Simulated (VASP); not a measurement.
Wanted: the native input for a VASP 6.6.1 run.

```yaml
Task: band structure
Functional: PBE
Dispersion: D3(BJ)
Potentials_or_basis: VASP PAW PBE potentials, release 64 (Ta_pv, S)
Cutoff: 520 eV
k_mesh: 9 × 9 × 3
Occupations: gaussian, width 0.03 eV
Spin: no spin polarisation
Further_INCAR_settings: ALGO = Normal; EDIFF = 1e-06; NBANDS = 32
```

The structure of TaS2 lies in POSCAR:

```
TaS2                                    
1.0
    3.2991080570     -0.0000000000     -0.0000000000
   -1.6495540286      2.8571113891      0.0000000000
    0.0000000000      0.0000000000     11.7224055143
  Ta              S             
     2     4
Direct
     1.0000000000000000    0.0000000000000000    0.2500000000000000
     0.0000000000000000    1.0000000000000000    0.7500000000000000
     0.3333333300000021    0.6666666699999979    0.1163253912162647
     0.6666666699999979    0.3333333300000021    0.6163253912162647
     0.3333333300000021    0.6666666699999979    0.3836746087837353
     0.6666666699999979    0.3333333300000021    0.8836746087837353
```

The input as run:

INCAR

```
PREC = Accurate
ENCUT = 520
EDIFF = 1E-6
ISMEAR = 0
SIGMA = 0.03
LREAL = F
LASPH = T
NELM = 80
ALGO = Normal
ISIF = 2
LWAVE = F
LCHARG = F
LMAXMIX = 4
GGA = PE
IVDW = 12
NBANDS = 32
ICORELEVEL = 1
KPAR = 2
```

KPOINTS

```
Automatic mesh
0
Gamma
  9 9 3
```

KPOINTS_OPT

```
explicit points
186
Reciprocal
 0.0000000000  0.0000000000  0.0000000000 1
 0.0263157895  0.0000000000  0.0000000000 1
 0.0526315789  0.0000000000  0.0000000000 1
 0.0789473684  0.0000000000  0.0000000000 1
 0.1052631579  0.0000000000  0.0000000000 1
 0.1315789474  0.0000000000  0.0000000000 1
[... 178 lines left out ...]
 0.5000000000  0.0000000000  0.5000000000 1
 0.5000000000  0.0000000000  0.0000000000 1
```

Potentials or basis: VASP PAW PBE potentials, release 64 (Ta_pv, S).

The run is started by

```console
$ cat potpaw_PBE.64/Ta_pv/POTCAR potpaw_PBE.64/S/POTCAR > POTCAR
$ mpirun -np 2 vasp_std > vasp.out
```

It gave:

```yaml
Pressure: 0.0 GPa
Largest_force: 0.004 eV/Å
Band_gap_along_the_path: none (metal or under the smearing width)
Dispersion_energy_per_atom: -0.427 eV
```

Caveat: spin-orbit coupling is left out, which moves the levels of the heavy elements; pairwise dispersion overbinds metals, which lowers pressure and volume.

It took 110 s on 2 MPI ranks on Intel(R) Xeon(R) 6975P-C (Granite Rapids), on a shared host, peak memory 0.32 GiB a rank.
